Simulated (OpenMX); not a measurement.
# SiO2 under changes of volume

One of the cells (15.871 Å³/atom); the others are scaled copies at fixed shape and fractional positions:

```xyz
12
Lattice="5.0691 0.0000 0.0000 -2.5345 4.3899 0.0000 0.0000 0.0000 8.5585" Properties=species:S:1:pos:R:3 pbc="T T T"
Si    0.0000    2.9266    3.7411
Si    0.0000    2.9266    0.5381
Si    2.5345    1.4633    4.8174
Si    2.5345    1.4633    8.0204
O     2.1354    0.0000    0.0000
O     0.0000    2.9266    2.1396
O     2.5345    1.4633    6.4189
O    -1.4668    2.5406    4.2792
O     1.4668    2.5406    0.0000
O     2.9337    0.0000    4.2792
O     1.0677    1.8493    4.2792
O    -1.0677    1.8493    0.0000
```

The cell comes from a database or a generator and needn't be the stable form of this composition.

- Program: OpenMX 3.8.5
- Functional: PBE
- Potentials or basis: OpenMX 2013 PBE set, Si7.0-s2p1d1, O6.0-s2p2, fixed grid of 54 × 54 × 105 points
- k mesh: 7 × 7 × 3
- Occupations: fermi-dirac, width 0.05 eV
- Spin: no spin polarisation

| volume (Å³/atom) | energy over the lowest point (meV/atom) | gap on the mesh (eV) | largest force (eV/Å) |
| --- | --- | --- | --- |
| 14.919 | 106.06 | 6.69 | 0.947 |
| 15.236 | ? | ? | ? |
| 15.554 | 41.86 | 6.41 | 0.488 |
| 15.871 | 21.62 | 6.25 | 0.288 |
| 16.188 | 8.32 | 6.08 | 0.125 |
| 16.506 | 1.31 | 5.91 | 0.130 |
| 16.823 | 0.00 | 5.72 | 0.244 |

Task: What does the run at 15.236 Å³/atom give?

Result: Energy over the lowest point 69.73 meV/atom; gap on the mesh 6.56 eV; largest force 0.708 eV/Å.

Worked out: A Birch-Murnaghan fit of order 3 (a polynomial in V^(-2/3)) to the other rows has its minimum at 16.74 Å³/atom with B0 = V·E''(V) = 142 GPa and B' = 4.0 at fixed shape and positions, which overstates the stiffness. It gives 69.79 meV/atom at 15.236 Å³/atom, against the run's 69.73. A parabola through the other rows of the gap, of slope -6.78 eV per unit of ln V there, gives 6.56 eV, against the run's 6.56.

Energies are extrapolated to zero smearing.

Caveats: an odd mesh through Γ misses points on the zone boundary, where band edges often lie; the basis of atomic orbitals isn't converged, which shifts pressures, moduli and gaps.

Cost: 7 timed runs behind this (PBE single point; inputs of 12 atoms) needed 2.3 to 2.6 min of wall time each (median 2.5 min), on one thread of Arm Neoverse V1. Launch command: `openmx SiO2.dat -nt 1 > SiO2.std`. The hosts were shared with other jobs, which can slow a run.
